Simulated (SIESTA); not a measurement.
Crystal: Os.

```xyz
2
Lattice="2.7341 0.0000 0.0000 -1.3671 2.3678 0.0000 0.0000 0.0000 4.3197" Properties=species:S:1:pos:R:3 pbc="T T T"
Os    1.3671    0.7893    3.2398
Os    0.0000    1.5785    1.0799
```

Base run:

| Quantity | Value |
| --- | --- |
| Program | SIESTA 5.4.2 |
| Functional | BLYP |
| Potentials or basis | PseudoDojo 0.4 standard (PBE files) |
| Basis | DZP (energy shift 0.002 Ry) |
| Grid cutoff | 800 Ry |
| Energy shift | 0.002 Ry |
| k mesh | 11 × 11 × 6 |
| Occupations | fermi-dirac, width 0.05 eV |
| Spin | no spin polarisation |

Its results: band gap on the k mesh none (metal or under the smearing width); pressure 29.2 GPa.

Question: The run is repeated on the same cell with these changes: functional from BLYP to vdW-DF-cx. What comes out?

Answer: Band gap on the k mesh none (metal or under the smearing width); pressure 3.6 GPa.

Caveats: semicore shells carry a single zeta, which can move pressures by several GPa and volumes by a few percent; the potentials were made for another functional, which shifts forces and pressure; the basis of atomic orbitals isn't converged, which shifts pressures, moduli and gaps; the pressure on the cell as given is tens of GPa (some runs).

Not every run made on this cell is shown here.

Wall-clock times with 2 atoms in the input: vdW-DF-cx band structure, 95 s on one thread of Arm Neoverse V1; BLYP band structure, 2.5 min on one thread of Arm Neoverse N1. Launch command of the longer: `siesta < Os.fdf > Os.out 2>&1`. This isn't a like-for-like benchmark. The hosts were shared with other jobs, which can slow a run.
